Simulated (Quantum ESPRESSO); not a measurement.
# SrNbO3 (Pm-3m) in Quantum ESPRESSO: reference runs

How does SrNbO3 come out in PBE? The cell is run as given and disturbed.

Program: Quantum ESPRESSO 7.5. These are calculated values, not measurements. Logs are shortened: lines on timing, memory, paths and dates and some standing lists are left out, and cuts for length are marked.

## 1. The structure

It takes space group Pm-3m (No. 221, cubic). Conventional cell: a = 4.070 Å, b = 4.070 Å, c = 4.070 Å, α = 90.00°, β = 90.00°, γ = 90.00°. Nb (site symmetry m-3m) is surrounded by 6 O at 2.03 Å. Sr (site symmetry m-3m) has 12 O at 2.88 Å as nearest neighbours. Around O (site symmetry 4/mmm) lie 2 Nb at 2.03 Å.

The cell comes from a database or a generator and needn't be the stable form of this composition.

## 2. Single point, PBE

pw.in reads:

```
&CONTROL
  calculation = 'scf'
  prefix = 'pwscf'
  outdir = './tmp'
  pseudo_dir = './pseudo'
  tprnfor = .true.
  tstress = .true.
  disk_io = 'nowf'
/
&SYSTEM
  ibrav = 0
  nat = 5
  ntyp = 3
  ecutwfc = 55
  ecutrho = 440
  nbnd = 29
  occupations = 'smearing'
  smearing = 'fd'
  degauss = 0.00367493
/
&ELECTRONS
  conv_thr = 1d-09
  electron_maxstep = 120
  mixing_beta = 0.5
/
ATOMIC_SPECIES
Nb    92.9064 Nb.pbe-spn-kjpaw_psl.0.3.0.UPF
Sr    87.6200 Sr_pbe_v1.uspp.F.UPF
O     15.9990 O.pbe-n-kjpaw_psl.0.1.UPF
CELL_PARAMETERS angstrom
   4.0696897567    0.0000000000    0.0000000000
   0.0000000000    4.0696897567    0.0000000000
   0.0000000000    0.0000000000    4.0696897567
ATOMIC_POSITIONS crystal
Nb     0.0000000000    0.0000000000    0.0000000000
Sr     0.5000000000    0.5000000000    0.5000000000
O      0.5000000000    0.0000000000    0.0000000000
O      0.0000000000    0.0000000000    0.5000000000
O      0.0000000000    0.5000000000    0.0000000000
K_POINTS automatic
7 7 7 0 0 0
```

Potentials or basis: SSSP 1.3 efficiency PBE.

Launch:

```console
$ OMP_NUM_THREADS=1 pw.x -in pw.in > pw.out
```

pw.out:

```text
This program is part of the open-source Quantum ESPRESSO suite
     for quantum simulation of materials; please cite
         "P. Giannozzi et al., J. Phys.:Condens. Matter 21 395502 (2009);
         "P. Giannozzi et al., J. Phys.:Condens. Matter 29 465901 (2017);
         "P. Giannozzi et al., J. Chem. Phys. 152 154105 (2020);
     in publications or presentations arising from this work. More details at

     file Nb.pbe-spn-kjpaw_psl.0.3.0.UPF: wavefunction(s)  4S 4P renormalized
     file O.pbe-n-kjpaw_psl.0.1.UPF: wavefunction(s)  2P renormalized
     Message from routine setup:
     using ibrav=0 with symmetry is DISCOURAGED, use correct ibrav instead

     G-vector sticks info
     --------------------
     sticks:   dense  smooth     PW     G-vecs:    dense   smooth      PW
     Sum        2077    1041    293                71015    25173    3911

     Using Slab Decomposition

     bravais-lattice index     =            0
     lattice parameter (alat)  =       7.6906  a.u.
     unit-cell volume          =     454.8629 (a.u.)^3
     number of atoms/cell      =            5
     number of atomic types    =            3
     number of electrons       =        41.00
     number of Kohn-Sham states=           29
     kinetic-energy cutoff     =      55.0000  Ry
     charge density cutoff     =     440.0000  Ry
     scf convergence threshold =      1.0E-09
     mixing beta               =       0.5000
     number of iterations used =            8  plain     mixing
     Exchange-correlation= SLA  PW   PBX  PBC
                           (   1   4   3   4   0   0   0)

     celldm(1)=   7.690599  celldm(2)=   0.000000  celldm(3)=   0.000000
     celldm(4)=   0.000000  celldm(5)=   0.000000  celldm(6)=   0.000000

     crystal axes: (cart. coord. in units of alat)
               a(1) = (   1.000000   0.000000   0.000000 )
               a(2) = (   0.000000   1.000000   0.000000 )
               a(3) = (   0.000000   0.000000   1.000000 )

     reciprocal axes: (cart. coord. in units 2 pi/alat)
               b(1) = (  1.000000  0.000000  0.000000 )
               b(2) = (  0.000000  1.000000  0.000000 )
               b(3) = (  0.000000  0.000000  1.000000 )

     PseudoPot. # 1 for Nb read from file:
     Nb.pbe-spn-kjpaw_psl.0.3.0.UPF
     Pseudo is Projector augmented-wave + core cor, Zval = 13.0
     Generated using "atomic" code by A. Dal Corso  v.5.0.99 svn rev. 10869
     Shape of augmentation charge: PSQ
     Using radial grid of 1227 points,  6 beta functions with:
                l(1) =   0
                l(2) =   0
                l(3) =   1
                l(4) =   1
                l(5) =   2
                l(6) =   2
     Q(r) pseudized with 0 coefficients

     PseudoPot. # 2 for Sr read from file:
     Sr_pbe_v1.uspp.F.UPF
     Pseudo is Ultrasoft + core correction, Zval = 10.0
     Generated by new atomic code, or converted to UPF format
     Using radial grid of  883 points,  6 beta functions with:
                l(1) =   0
                l(2) =   0
                l(3) =   1
                l(4) =   1
                l(5) =   2
                l(6) =   2
     Q(r) pseudized with  6 coefficients,  rinner =    1.400   1.400   1.400
                                                       1.400   1.400

     PseudoPot. # 3 for O  read from file:
     O.pbe-n-kjpaw_psl.0.1.UPF
     Pseudo is Projector augmented-wave + core cor, Zval =  6.0
     Generated using "atomic" code by A. Dal Corso  v.5.0.99 svn rev. 10869
     Shape of augmentation charge: BESSEL
     Using radial grid of 1095 points,  4 beta functions with:
                l(1) =   0
                l(2) =   0
                l(3) =   1
                l(4) =   1
     Q(r) pseudized with 0 coefficients

     atomic species   valence    mass     pseudopotential
     Nb               13.00    92.90640     Nb( 1.00)
     Sr               10.00    87.62000     Sr( 1.00)
     O                 6.00    15.99900     O ( 1.00)

     48 Sym. Ops., with inversion, found

   Cartesian axes

     site n.     atom                  positions (alat units)
         1        Nb     tau(   1) = (   0.0000000   0.0000000   0.0000000  )
         2        Sr     tau(   2) = (   0.5000000   0.5000000   0.5000000  )
         3        O      tau(   3) = (   0.5000000   0.0000000   0.0000000  )
         4        O      tau(   4) = (   0.0000000   0.0000000   0.5000000  )
         5        O      tau(   5) = (   0.0000000   0.5000000   0.0000000  )

     number of k points=    20  Fermi-Dirac smearing, width (Ry)=  0.0037
                       cart. coord. in units 2pi/alat
        k(    1) = (   0.0000000   0.0000000   0.0000000), wk =   0.0058309
        k(    2) = (   0.0000000   0.0000000   0.1428571), wk =   0.0349854
        k(    3) = (   0.0000000   0.0000000   0.2857143), wk =   0.0349854
        k(    4) = (   0.0000000   0.0000000   0.4285714), wk =   0.0349854
        k(    5) = (   0.0000000   0.1428571   0.1428571), wk =   0.0699708
        k(    6) = (   0.0000000   0.1428571   0.2857143), wk =   0.1399417
[... 12 lines left out ...]
        k(   19) = (   0.2857143   0.4285714   0.4285714), wk =   0.1399417
        k(   20) = (   0.4285714   0.4285714   0.4285714), wk =   0.0466472

     Dense  grid:    71015 G-vectors     FFT dimensions: (  54,  54,  54)

     Smooth grid:    25173 G-vectors     FFT dimensions: (  40,  40,  40)

     Check: negative core charge=   -0.000002

     Initial potential from superposition of free atoms

     starting charge      40.9642, renormalised to      41.0000

     negative rho (up, down):  6.313E-02 0.000E+00
     Starting wfcs are   35 randomized atomic wfcs

     Self-consistent Calculation

     iteration #  1     ecut=    55.00 Ry     beta= 0.50
     Davidson diagonalization with overlap
     ethr =  1.00E-02,  avg # of iterations =  2.0

     negative rho (up, down):  6.347E-02 0.000E+00

     total energy              =    -529.23822627 Ry
     estimated scf accuracy    <       1.97003240 Ry

     iteration #  2     ecut=    55.00 Ry     beta= 0.50
     Davidson diagonalization with overlap
     ethr =  4.80E-03,  avg # of iterations =  3.2

     negative rho (up, down):  6.407E-02 0.000E+00

     total energy              =    -529.74782207 Ry
     estimated scf accuracy    <       1.32463919 Ry

     iteration #  3     ecut=    55.00 Ry     beta= 0.50
     Davidson diagonalization with overlap
     ethr =  3.23E-03,  avg # of iterations =  2.3

     negative rho (up, down):  6.487E-02 0.000E+00

     total energy              =    -530.01631519 Ry
     estimated scf accuracy    <       0.02886169 Ry

     iteration #  4     ecut=    55.00 Ry     beta= 0.50
     Davidson diagonalization with overlap
     ethr =  7.04E-05,  avg # of iterations =  3.6
[... 73 lines left out ...]
     negative rho (up, down):  6.560E-02 0.000E+00

     total energy              =    -530.02063158 Ry
     estimated scf accuracy    <          1.7E-09 Ry

     iteration # 13     ecut=    55.00 Ry     beta= 0.50
     Davidson diagonalization with overlap
     ethr =  4.22E-12,  avg # of iterations =  3.8

     negative rho (up, down):  6.560E-02 0.000E+00

     total energy              =    -530.02063158 Ry
     estimated scf accuracy    <          1.7E-09 Ry

     iteration # 14     ecut=    55.00 Ry     beta= 0.50
     Davidson diagonalization with overlap
     ethr =  4.17E-12,  avg # of iterations =  2.0

     negative rho (up, down):  6.560E-02 0.000E+00

     End of self-consistent calculation

          k = 0.0000 0.0000 0.0000 (  3119 PWs)   bands (ev):

   -43.4923 -23.2639 -19.6585 -19.6585 -19.6585  -7.1930  -6.6666  -6.6666
    -5.2287  -5.2287  -5.2287   7.5897   7.5897   7.5897   8.6602   8.6602
     8.6602   9.2925   9.2925   9.2925  12.1047  12.1047  12.1047  14.8861
    15.0593  15.0593  16.0486  16.0486  18.1215

          k = 0.0000 0.0000 0.1429 (  3118 PWs)   bands (ev):

   -43.4919 -23.2622 -19.6842 -19.6576 -19.6576  -7.2021  -6.6617  -6.5813
    -5.2244  -5.2244  -5.1343   7.2704   7.5529   7.5529   8.4150   8.4150
     8.5237   8.6859   9.2140   9.2140  12.1513  12.6143  12.6143  15.2707
    15.3545  15.3774  16.0541  16.7711  17.9709

          k = 0.0000 0.0000 0.2857 (  3126 PWs)   bands (ev):

   -43.4910 -23.2583 -19.7412 -19.6556 -19.6556  -7.3079  -6.6507  -6.2535
    -5.2147  -5.2147  -4.9491   6.3457   7.4739   7.4739   7.8876   7.9485
     7.9485   8.2455   9.1272   9.1272  12.2621  13.6471  13.6471  15.9231
    15.9651  16.1222  16.4306  17.6391  18.1056

          k = 0.0000 0.0000 0.4286 (  3142 PWs)   bands (ev):

   -43.4903 -23.2553 -19.7859 -19.6540 -19.6540  -7.4109  -6.6418  -5.9248
    -5.2069  -5.2069  -4.8192   5.5110   7.4293   7.4293   7.5211   7.6239
     7.6239   8.0448   9.0832   9.0832  12.3578  14.4754  14.4754  16.0457
    16.5048  16.6028  17.3771  17.6006  18.4554

          k = 0.0000 0.1429 0.1429 (  3117 PWs)   bands (ev):
[... 90 lines left out ...]
          k = 0.2857 0.2857 0.4286 (  3139 PWs)   bands (ev):

   -43.4878 -23.2401 -19.7842 -19.7372 -19.7363  -6.6175  -6.1926  -6.1423
    -5.3083  -5.0863  -4.9729   5.5010   5.9720   6.3178   6.3716   6.4323
     6.8308   9.0007   9.1338   9.3731  14.5197  14.9675  15.0560  17.1056
    17.1683  17.3278  17.9123  18.5658  19.2596

          k = 0.2857 0.4286 0.4286 (  3137 PWs)   bands (ev):

   -43.4871 -23.2362 -19.7831 -19.7831 -19.7350  -6.3610  -6.1165  -6.0765
    -5.3224  -5.1307  -5.0633   5.4282   5.6096   5.8379   6.3010   6.3506
     6.5726   9.2123   9.2425   9.6059  15.0555  15.0775  15.5061  16.6516
    17.1451  17.2075  18.1778  18.8315  19.4711

          k = 0.4286 0.4286 0.4286 (  3127 PWs)   bands (ev):

   -43.4863 -23.2327 -19.7814 -19.7811 -19.7811  -6.0527  -5.9324  -5.9324
    -5.3486  -5.3486  -5.2420   5.4339   5.4339   5.7956   6.0235   6.1053
     6.1053   9.5789   9.5789   9.6493  15.4787  15.5856  15.5856  16.5115
    16.5115  16.6201  18.7261  18.7261  18.9404

     the Fermi energy is    13.1733 ev

!    total energy              =    -530.02063158 Ry
     estimated scf accuracy    <          2.5E-10 Ry
     smearing contrib. (-TS)   =      -0.00067604 Ry
     internal energy E=F+TS    =    -530.01995554 Ry

     The total energy is F=E-TS. E is the sum of the following terms:
     one-electron contribution =     -64.52688633 Ry
     hartree contribution      =      56.88205630 Ry
     xc contribution           =     -69.67305378 Ry
     ewald contribution        =    -215.66502317 Ry
     one-center paw contrib.   =    -237.03704856 Ry

     convergence has been achieved in  14 iterations

     negative rho (up, down):  6.560E-02 0.000E+00

     Forces acting on atoms (cartesian axes, Ry/au):

     atom    1 type  1   force =     0.00000000    0.00000000    0.00000000
     atom    2 type  2   force =     0.00000000    0.00000000    0.00000000
     atom    3 type  3   force =     0.00000000    0.00000000    0.00000000
     atom    4 type  3   force =     0.00000000    0.00000000    0.00000000
     atom    5 type  3   force =     0.00000000    0.00000000    0.00000000

     Total force =     0.000000     Total SCF correction =     0.000000

     Computing stress (Cartesian axis) and pressure

     negative rho (up, down):  6.560E-02 0.000E+00
          total   stress  (Ry/bohr**3)                   (kbar)     P=      -10.02
  -0.00006812   0.00000000   0.00000000          -10.02        0.00        0.00
   0.00000000  -0.00006812   0.00000000            0.00      -10.02        0.00
   0.00000000   0.00000000  -0.00006812            0.00        0.00      -10.02

=------------------------------------------------------------------------------=
   JOB DONE.
=------------------------------------------------------------------------------=
```

Wall time 69 s (1 thread of Arm Neoverse V1, shared host); peak memory 0.31 GiB.

What came out:

| Item | Value |
| --- | --- |
| Free energy | -7211.2981 eV |
| Pressure | -1.0 GPa |
| Band gap on the k mesh | none (metal or under the smearing width) |

Caveat: an odd number of electrons without spin polarisation forces a metal; a magnetic or distorted state may lie lower.

## 3. Single point, PBE (atoms moved at random, drawn with an rms of 0.05 Å)

Changes to pw.in since step 2:

```diff
@@ -34,7 +34,7 @@
 ATOMIC_POSITIONS crystal
-Nb     0.0000000000    0.0000000000    0.0000000000
-Sr     0.5000000000    0.5000000000    0.5000000000
-O      0.5000000000    0.0000000000    0.0000000000
-O      0.0000000000    0.0000000000    0.5000000000
-O      0.0000000000    0.5000000000    0.0000000000
+Nb     0.0008520000   -0.0093530000    0.0064920000
+Sr     0.5007880000    0.5150940000    0.4951850000
+O      0.5095340000   -0.0150360000    0.0044980000
+O     -0.0057430000   -0.0021650000    0.5033190000
+O     -0.0163400000    0.5006790000   -0.0113230000
 K_POINTS automatic
```

Potentials or basis: SSSP 1.3 efficiency PBE.

Launch:

```console
$ OMP_NUM_THREADS=1 pw.x -in pw.in > pw.out
```

pw.out:

```text
This program is part of the open-source Quantum ESPRESSO suite
     for quantum simulation of materials; please cite
         "P. Giannozzi et al., J. Phys.:Condens. Matter 21 395502 (2009);
         "P. Giannozzi et al., J. Phys.:Condens. Matter 29 465901 (2017);
         "P. Giannozzi et al., J. Chem. Phys. 152 154105 (2020);
     in publications or presentations arising from this work. More details at

     file Nb.pbe-spn-kjpaw_psl.0.3.0.UPF: wavefunction(s)  4S 4P renormalized
     file O.pbe-n-kjpaw_psl.0.1.UPF: wavefunction(s)  2P renormalized

     G-vector sticks info
     --------------------
     sticks:   dense  smooth     PW     G-vecs:    dense   smooth      PW
     Sum        2077    1041    293                71015    25173    3911

     Using Slab Decomposition

     bravais-lattice index     =            0
     lattice parameter (alat)  =       7.6906  a.u.
     unit-cell volume          =     454.8629 (a.u.)^3
     number of atoms/cell      =            5
     number of atomic types    =            3
     number of electrons       =        41.00
     number of Kohn-Sham states=           29
     kinetic-energy cutoff     =      55.0000  Ry
     charge density cutoff     =     440.0000  Ry
     scf convergence threshold =      1.0E-09
     mixing beta               =       0.5000
     number of iterations used =            8  plain     mixing
     Exchange-correlation= SLA  PW   PBX  PBC
                           (   1   4   3   4   0   0   0)

     celldm(1)=   7.690599  celldm(2)=   0.000000  celldm(3)=   0.000000
     celldm(4)=   0.000000  celldm(5)=   0.000000  celldm(6)=   0.000000

     crystal axes: (cart. coord. in units of alat)
               a(1) = (   1.000000   0.000000   0.000000 )
               a(2) = (   0.000000   1.000000   0.000000 )
[... 72 lines left out ...]

     Initial potential from superposition of free atoms

     starting charge      40.9642, renormalised to      41.0000

     negative rho (up, down):  6.323E-02 0.000E+00
     Starting wfcs are   35 randomized atomic wfcs

     Self-consistent Calculation

     iteration #  1     ecut=    55.00 Ry     beta= 0.50
     Davidson diagonalization with overlap
     ethr =  1.00E-02,  avg # of iterations =  2.0

     negative rho (up, down):  6.356E-02 0.000E+00
[... 109 lines left out ...]
     iteration # 13     ecut=    55.00 Ry     beta= 0.50
     Davidson diagonalization with overlap
     ethr =  3.16E-12,  avg # of iterations =  5.6

     negative rho (up, down):  6.566E-02 0.000E+00

     End of self-consistent calculation

     Number of k-points >= 100: set verbosity='high' to print the bands.

     the Fermi energy is    13.1776 ev

!    total energy              =    -530.01485518 Ry
     estimated scf accuracy    <          4.8E-10 Ry
     smearing contrib. (-TS)   =      -0.00068210 Ry
     internal energy E=F+TS    =    -530.01417309 Ry

     The total energy is F=E-TS. E is the sum of the following terms:
     one-electron contribution =     -64.86338139 Ry
     hartree contribution      =      57.05414933 Ry
     xc contribution           =     -69.67922127 Ry
     ewald contribution        =    -215.48847291 Ry
     one-center paw contrib.   =    -237.03724685 Ry

     convergence has been achieved in  13 iterations

     negative rho (up, down):  6.566E-02 0.000E+00

     Forces acting on atoms (cartesian axes, Ry/au):

     atom    1 type  1   force =     0.00076454    0.02620782   -0.02073523
     atom    2 type  2   force =     0.00306048   -0.00581037    0.00484361
     atom    3 type  3   force =    -0.03567305    0.00708937    0.00297102
     atom    4 type  3   force =     0.01186312   -0.00306952   -0.00216879
     atom    5 type  3   force =     0.01998491   -0.02441729    0.01508939

     Total force =     0.062400     Total SCF correction =     0.000005

     Computing stress (Cartesian axis) and pressure

     negative rho (up, down):  6.566E-02 0.000E+00
          total   stress  (Ry/bohr**3)                   (kbar)     P=       -5.42
  -0.00003549  -0.00000454  -0.00000096           -5.22       -0.67       -0.14
  -0.00000454  -0.00002644  -0.00000371           -0.67       -3.89       -0.55
  -0.00000096  -0.00000371  -0.00004859           -0.14       -0.55       -7.15

=------------------------------------------------------------------------------=
   JOB DONE.
=------------------------------------------------------------------------------=
```

Wall time 6 min (1 thread of Arm Neoverse V1, shared host); peak memory 0.51 GiB.

What came out:

```yaml
Free_energy: -7211.2195 eV
Pressure: -0.5 GPa
Largest_force: 0.938 eV/Å
Band_gap_on_the_k_mesh: none (metal or under the smearing width)
```

Forces in eV/Å, atoms in the order of the input:
```
Nb   0.020  0.674 -0.533
Sr   0.079 -0.149  0.125
O   -0.917  0.182  0.076
O    0.305 -0.079 -0.056
O    0.514 -0.628  0.388
```

Stress tensor (GPa, compression positive):
```
-0.52 -0.07 -0.01
-0.07 -0.39 -0.05
-0.01 -0.05 -0.71
```

Caveat: an odd number of electrons without spin polarisation forces a metal; a magnetic or distorted state may lie lower.
